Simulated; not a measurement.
# Hf2Ge: competing structures

Method: DFT PBE, scalar-relativistic, plane waves, PAW. Settings: cutoff 420 eV, Γ-centred meshes no coarser than 0.19 Å⁻¹ for metals and 0.3 Å⁻¹ for insulators (2π included), Gaussian smearing.

Temperature and zero-point effects are left out. Larger cells and other orderings weren't all tried, so the list isn't exhaustive. The k mesh leaves about 4 meV/atom of noise in metals. Spin–orbit coupling is left out. No run is spin-polarised.

```
#            started from       space group  atoms  V (Å³/atom)  ΔE (meV/atom)  gap on mesh (eV)
1           database cell  I4/mcm (No. 140)      6         19.5              0              0.00
2      AlB2 type, changed  P6/mmm (No. 191)      3         20.0            900              0.00
3  cubic Laves (C15) type   Fd-3m (No. 227)      6         21.7           1064              0.00
4            cuprite type   Pn-3m (No. 224)      6         30.2           1920              0.00
```

The lowest structure: Space group I4/mcm (No. 140), tetragonal, a = 6.640 Å, c = 5.304 Å. Hf has 4 Ge at 2.84 Å, 1 Hf at 2.91 Å, 6 Hf at 3.19–3.36 Å and 4 Hf at 3.55 Å; Ge is coordinated by 2 Ge at 2.65 Å and 8 Hf at 2.84 Å. Its energy against the elements is -0.65 eV/atom. The zero of energy is the lowest elemental structures computed at the same level; no fitted shifts are applied.

```cif
data_structure
_symmetry_space_group_name_H-M 'I4/mcm'
_symmetry_Int_Tables_number 140
_cell_length_a 6.6397
_cell_length_b 6.6397
_cell_length_c 5.3038
_cell_angle_alpha 90.000
_cell_angle_beta 90.000
_cell_angle_gamma 90.000
_cell_volume 233.83
loop_
_atom_site_label
_atom_site_type_symbol
_atom_site_symmetry_multiplicity
_atom_site_Wyckoff_symbol
_atom_site_fract_x
_atom_site_fract_y
_atom_site_fract_z
_atom_site_occupancy
Hf1 Hf 8 h 0.15519 0.34481 0.00000 1
Ge1 Ge 4 a 0.00000 0.00000 0.25000 1
```

The second: Space group P6/mmm (No. 191), hexagonal, a = 4.888 Å, c = 2.900 Å. Around Hf lie 5 Hf at 2.82–2.90 Å and 6 Ge at 3.17 Å; Ge is coordinated by 2 Ge at 2.90 Å and 12 Hf at 3.17 Å.

Cost: 8 of the runs behind this (inputs of 2 to 6 atoms) took 1.4 s to 6.2 min of wall time each (median 55 s), on 1 to 8 threads of Arm Neoverse V2 or Intel Xeon at 2.7 GHz (where recorded). Launch command of the longest: `dft run input.yaml --threads 1 --pin off --max-ram 2560MiB --backend cpu --events-out ev --progress --plain --runs-dir out`. Some hosts were shared with other jobs. The program was a development build.
